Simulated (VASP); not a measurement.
System: Nb3Pb, a cell derived from the structure in space group 223 by a strain and random displacements, 8 atoms in the cell.

Computed with VASP 6.6.1, PBE, plane waves, standard recommended PAW potentials.

Cutoff 284 eV; orbitals from an earlier step on the same cell; potentials Nb_sv Pb_d; PREC = Accurate; k-mesh 2×2×2 Γ-centred; Fermi–Dirac smearing of 0.15 eV; no spin polarisation; no spin–orbit coupling.

```xyz
8
Lattice="5.3734 0.0330 -0.0362 0.0330 5.2948 -0.0924 -0.0362 -0.0924 5.2194" Properties=species:S:1:pos:R:3:forces:R:3 pbc="T T T" pressure_GPa=8.76
Nb    2.4099    4.2393    5.0588    0.5253   -0.0449    1.0276
Nb    3.9251    3.0231    2.4615   -0.1153   -0.7917   -0.0045
Nb    5.1587    4.2350    4.9937   -0.5322   -0.3837    0.6149
Nb    3.7611    0.2267    2.5305   -0.8079    0.7046   -0.4670
Nb    1.0972    1.7176    1.2408    0.4557   -0.6471   -0.3835
Nb    1.0413    1.5983    3.8757   -0.3455   -0.8185   -0.3660
Pb    1.1192    4.1986    2.5319    0.6403    1.3030   -1.0562
Pb    3.7249    1.5305    5.0628    0.1796    0.6784    0.6347
```

Forces are in eV/Å.

```yaml
Largest_force: 1.795 eV/Å on Pb7
Free_energy_TOTEN: -66.3383 eV
Valence_electrons: 106
Irreducible_k-points: 8
```

VASP prints the stress at a fixed plane-wave basis, so it holds the Pulay stress of this cutoff.

The k-mesh is coarse, so these values belong to this mesh and can lie far from the converged ones. Spin–orbit coupling is left out, which matters for 6p elements such as Tl, Pb and Bi. At or near VASP's default cutoff a basis error can pull the printed pressure down, by about 1 GPa or less for soft potentials and by 10 GPa or more for hard ones such as O, N and F, so even its sign can be wrong.
